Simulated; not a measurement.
Input of a run:

input.yaml

```yaml
crystal:
  lattice:
    - [4.9589, 0.0, 0.0]
    - [0.0, 4.9589, 0.0]
    - [0.0, 0.0, 4.8396]
  atoms:
    - { symbol: Bi, position: [0.5, 0.0, 0.6082] }
    - { symbol: Bi, position: [0.0, 0.5, 0.3918] }
    - { symbol: In, position: [0.5, 0.5, 0.0] }
    - { symbol: In, position: [0.0, 0.0, 0.0] }
hamiltonian:
  xc: lda
  pseudopotentials: { kind: paw }
kpoints:
  mp_grid: { grid: [6, 6, 6] }
  band_path:
    path:
      - [[0.0, 0.0, 0.0], [0.0, 0.5, 0.0], [0.5, 0.5, 0.0], [0.0, 0.0, 0.0], [0.0, 0.0, 0.5], [0.0, 0.5, 0.5], [0.5, 0.5, 0.5], [0.0, 0.0, 0.5]]
      - [[0.0, 0.5, 0.0], [0.0, 0.5, 0.5]]
      - [[0.5, 0.5, 0.0], [0.5, 0.5, 0.5]]
    npoints: 14
scf:
  occupations: { method: fermi_dirac, width: 0.05 }
  n_extra_bands: 10
output:
  forces: true
  stress: true
  eigenvalues: true
  fatbands: false
```

Potentials or basis: built-in PAW.

Launch:

```console
$ dft run input.yaml --threads 2 --pin off --max-ram 5632MiB --backend cpu --events-out ev --progress --plain --runs-dir out
```

Task: Estimate the pressure.

Result: -2.3 GPa.

Task: Predict the largest force.

Result: 0.107 eV/Å.

Levels at the corners of the path, in eV from the Fermi level:
```
point  band 25  band 26  band 27  band 28  band 29  band 30  band 31  band 32
    Γ    -3.28    -2.78    -1.98     0.78     1.11     1.11     3.28     3.28
    X    -1.75    -1.75    -1.62    -1.62     1.43     1.43     2.82     2.82
    M    -1.02    -1.02     0.24     0.24     0.68     0.68     0.85     0.85
    Γ    -3.28    -2.78    -1.98     0.78     1.11     1.11     3.28     3.28
    Z    -1.80    -1.80    -1.13    -1.13    -0.93     1.07     2.75     3.64
    R    -1.16    -1.16    -0.80    -0.80    -0.04    -0.04     1.98     1.98
    A    -4.05    -4.05    -3.59    -3.59     4.23     4.23     5.80     5.80
    Z    -1.80    -1.80    -1.13    -1.13    -0.93     1.07     2.75     3.64
    X    -1.75    -1.75    -1.62    -1.62     1.43     1.43     2.82     2.82
    R    -1.16    -1.16    -0.80    -0.80    -0.04    -0.04     1.98     1.98
    M    -1.02    -1.02     0.24     0.24     0.68     0.68     0.85     0.85
    A    -4.05    -4.05    -3.59    -3.59     4.23     4.23     5.80     5.80
```

Caveat: spin-orbit coupling is left out, which moves the levels of the heavy elements; the PAW data sets come from PBE, with cores solved anew for the run's functional, which leaves a small shift of forces and pressure.

Timing: the LDA band structure behind this (4 atoms in its input) took 3.3 s on 2 threads of AMD EPYC 9R45 (Zen 5), with a peak memory of 0.66 GiB. The host was shared with other jobs. The program was a development build.
